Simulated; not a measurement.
**TaAl₃: zone-centre modes under pressure**

TaAl₃, I4/mmm, a = 3.830 Å, c = 8.506 Å. The structure is a COD entry; whether it is the stable form wasn't checked. The program: PBEsol, PAW, 420 eV, Γ-centred 16×16×16 mesh on 4 atoms, Fermi-Dirac smearing 0.15 eV; no spin polarisation. Cell and atoms are relaxed at each pressure with the symmetry kept; optical modes at Γ by linear response, in cm⁻¹, matched by rank (the highest 3 distinct ones).

| P (GPa) | V (Å³/atom) | ω1 | ω2 | ω3 |
| --- | --- | --- | --- | --- |
| 0 | 15.597 | 313.2 | 334.4 | 359.4 |
| 5 | 15.078 | ? | ? | ? |
| 15 | 14.245 | 369.9 | 384.5 | 412.1 |

Task: Get each mode's Grüneisen parameter γ = −d ln ω/d ln V from the other rows and predict the missing frequencies.

Result: ln(V/V0) = 0.0000, -0.0338, -0.0907; a line through ln(ω/ω0) of the 2 known rows gives ω1: γ = 1.835, predicted 333.2, computed 334.0; ω2: γ = 1.539, predicted 352.3, computed 352.9; ω3: γ = 1.509, predicted 378.2, computed 378.7. The worst miss is 0.2 %, or 4 % of the shift under pressure, so a constant γ serves at that level. In a metal these frequencies hang on the mesh and smearing.

Spin–orbit coupling is left out, which can shift energies with elements as heavy as these.

Time and hardware: 3 timed runs behind this (PBEsol phonon) took 6.9 to 7.4 min of wall time each, on one thread of Arm Neoverse V1. Launch command: `dft run input.yaml --threads 1 --pin off --max-ram 3072MiB --backend cpu --events-out ev --progress --plain --runs-dir out`. The hosts were shared, so the times are rough. The program was a development build.
